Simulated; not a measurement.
# TiPd under changes of volume

One of the cells (16.079 Å³/atom); the others are scaled copies at fixed shape and fractional positions:

```xyz
2
Lattice="3.1800 0.0000 0.0000 0.0000 3.1800 0.0000 0.0000 0.0000 3.1800" Properties=species:S:1:pos:R:3 pbc="T T T"
Pd    0.0000    0.0000    0.0000
Ti    1.5900    1.5900    1.5900
```

- Program: an electronic-structure code
- Functional: PBE
- Potentials or basis: built-in PAW
- Cutoff: 420 eV (not typed: the program's choice for these potentials)
- k mesh: 8 × 8 × 8
- Occupations: fermi-dirac, width 0.05 eV
- Spin: no spin polarisation

| volume (Å³/atom) | energy over the lowest point (meV/atom) | pressure (GPa) |
| --- | --- | --- |
| 15.114 | 27.51 | 10.2 |
| 15.436 | 11.06 | 6.3 |
| 15.757 | ? | ? |
| 16.079 | 0.00 | -0.5 |
| 16.400 | 3.88 | -3.3 |
| 16.722 | 13.15 | -5.8 |
| 17.043 | 27.25 | -8.1 |

Question: What does the run at 15.757 Å³/atom give?

Answer: Energy over the lowest point 2.15 meV/atom; pressure 2.7 GPa.

Worked out: A Birch-Murnaghan fit of order 3 (a polynomial in V^(-2/3)) to the other rows has its minimum at 16.03 Å³/atom with B0 = V·E''(V) = 152 GPa and B' = 4.5. It gives 2.17 meV/atom at 15.757 Å³/atom, against the run's 2.15, and -dE/dV = 2.7 GPa, against 2.7.

Energies are extrapolated to zero smearing.

Run times: 7 timed runs behind this (PBE single point; inputs of 2 atoms) needed 0.9 to 1.3 s of wall time each (median 1 s), on one thread of Intel Xeon at 2.3 GHz. Launch command: `dft run input.yaml --threads 1 --pin off --max-ram 3584MiB --backend cpu --events-out ev --progress --plain --runs-dir out`. The hosts were shared, and the program was a development build.
